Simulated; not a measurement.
# In$_{2}$Au under pressure: fit and missing row

In$_{2}$Au, Fm-3m, a = 6.540 Å. The structure is a COD entry; whether it is the stable form wasn't checked. The program: PBEsol, PAW, 420 eV, Γ-centred 12×12×12 mesh on 3 atoms, Gaussian smearing 0.10 eV; no spin polarisation. Cell and atoms are relaxed at each pressure, and no other structure is tried, so the rows at high pressure may lie past a change of phase.

| V (Å³/atom) | P (GPa) |
| --- | --- |
| 16.805 | 60.00 |
| 18.675 | 30.04 |
| 20.230 | 14.95 |
| ? | 7.97 |
| 22.405 | 2.98 |
| 23.310 | -0.05 |
| 24.576 | -3.02 |

Task: Take V0 = 23.310 Å³/atom, count pressures from its P0 = -0.05 GPa, fit the third-order Birch–Murnaghan form to the other rows, and predict the missing volume.

Result: With the Eulerian strain f = ½[(V0/V)^(2/3) − 1] and y = (P − P0)/[3f(1 + 2f)^(5/2)], the form is the line y = B0 + 1.5 B0 (B0′ − 4) f. Rows (f, y): 0.12188, 95.2; 0.07964, 87.0; 0.04954, 79.7; 0.01338, 70.7; -0.01732, 62.4. Means f = 0.04942, y = 79.000; Σ(Δf)² = 0.01192, ΣΔfΔy = 2.823; the slope is their ratio. y = 67.29 + 236.9 f GPa, so B0 = 67.3 GPa and B0′ = 4 + 2 × (236.9)/(3 × 67.29) = 6.35. P = 7.97 GPa is met at f = 0.03085 (y = 74.60), so V = V0 (1 + 2f)^(−3/2) = 21.308 Å³/atom. The run gave 21.309 Å³/atom, so the fit is 0.001 Å³/atom too low, within the rms miss on the fitted rows (0.020 Å³/atom).

Spin–orbit coupling is left out, which can shift energies with elements as heavy as these.

Timing: 7 of the runs behind this (inputs of 3 atoms) took 14 to 39 s of wall time each (median 32 s), on one thread of Arm Neoverse V1 or Arm Neoverse V2. Among them: PBEsol cell relaxation, 27 s. Launch command: `dft run input.yaml --threads 1 --pin off --max-ram 2560MiB --backend cpu --events-out ev --progress --plain --runs-dir out`. The hosts were shared, and the program was a development build.
